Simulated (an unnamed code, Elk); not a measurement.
**Where the states of CdTe lie**

```xyz
4
Lattice="3.0653 -3.0946 0.0000 3.0653 3.0946 0.0000 0.0000 0.0000 6.0907" Properties=species:S:1:pos:R:3 pbc="T T T"
Cd    3.0653    1.3800    4.5680
Cd    3.0653   -1.3800    1.5227
Te    3.0653   -1.6472    4.5680
Te    3.0653    1.6472    1.5227
```

The cell is the one relaxed in the Materials Project (mp-1066480), not relaxed further here; entries there can be hypothetical.

Spin–orbit coupling is left out, though it moves levels of the heavy atoms by tenths of an eV or more.

These are results of Elk 11.2.3 with local patches, DFT, PBE, all-electron APW+lo, Dirac cores, scalar-relativistic bands, not measurements.

Numerical set-up: a Γ-centred 7×7×5 k mesh, Fermi–Dirac smearing of 0.0272 eV, R·Kmax = 8 on the mean sphere radius, lmax = 10, no spin polarisation; the unnamed code's LAPW agrees with Elk's plain run of this crystal in finding no gap (where the two part, Elk's levels and gaps are left out).

States per eV and cell, averaged over 0.6 eV, from -11.9 to 6.4 eV, with energies (bin centres) from the Fermi level; empty bins are left out. The partial columns, the largest 5 alone, are parts inside the muffin-tin spheres by angular momentum, or the part between the spheres (interstitial), summed over atoms of an element.

```
E (eV)  total   Cd d  interstitial  Te p  Te s  Cd p
 -11.7   0.09   0.00          0.03  0.00  0.06  0.00
 -11.1   1.87   0.08          0.50  0.00  1.21  0.02
 -10.5   4.96   0.46          1.14  0.00  3.26  0.05
  -8.8   2.74   2.56          0.14  0.03  0.00  0.00
  -8.2  29.57  27.82          1.34  0.15  0.20  0.01
  -7.6   2.27   1.91          0.10  0.02  0.23  0.01
  -5.3   0.05   0.00          0.02  0.01  0.00  0.00
  -4.8   1.18   0.04          0.54  0.30  0.02  0.01
  -4.2   3.17   0.09          1.46  0.84  0.08  0.07
  -3.6   1.91   0.05          0.87  0.54  0.08  0.06
  -3.0   1.32   0.03          0.60  0.43  0.04  0.07
  -2.4   2.26   0.05          1.03  0.85  0.04  0.15
  -1.9   3.12   0.08          1.37  1.31  0.03  0.21
  -1.3   3.01   0.10          1.24  1.39  0.02  0.18
  -0.7   3.21   0.13          1.21  1.64  0.01  0.14
  -0.1   1.83   0.08          0.64  0.94  0.01  0.05
   0.5   0.49   0.00          0.19  0.10  0.01  0.03
   1.0   0.83   0.01          0.32  0.16  0.02  0.06
   1.6   1.49   0.02          0.58  0.31  0.03  0.11
   2.2   2.03   0.03          0.80  0.42  0.07  0.16
   2.8   1.46   0.02          0.62  0.27  0.07  0.13
   3.3   0.59   0.01          0.28  0.09  0.03  0.07
   3.9   1.57   0.01          0.87  0.14  0.09  0.29
   4.5   3.47   0.07          2.03  0.27  0.11  0.61
   5.1   3.21   0.09          1.87  0.31  0.06  0.51
   5.7   3.08   0.08          1.73  0.40  0.03  0.45
   6.2   3.49   0.09          1.89  0.53  0.03  0.51
```

(1) Which of the resolved shells contributes most within 0.3 eV of the Fermi level?

(2) Where is the centre of the filled Cd d states between -15 eV and the top of the filled states?

Answers

(1) Te p, with 46 % of all states there; Cd s follows with 9 %.

(2) -8.15 eV from the Fermi level.

Wall time of the runs with 4 atoms in the input: unnamed code, 1.7 min on one thread (processor not recorded). Some hosts were shared with other jobs. The unnamed code was a development build.
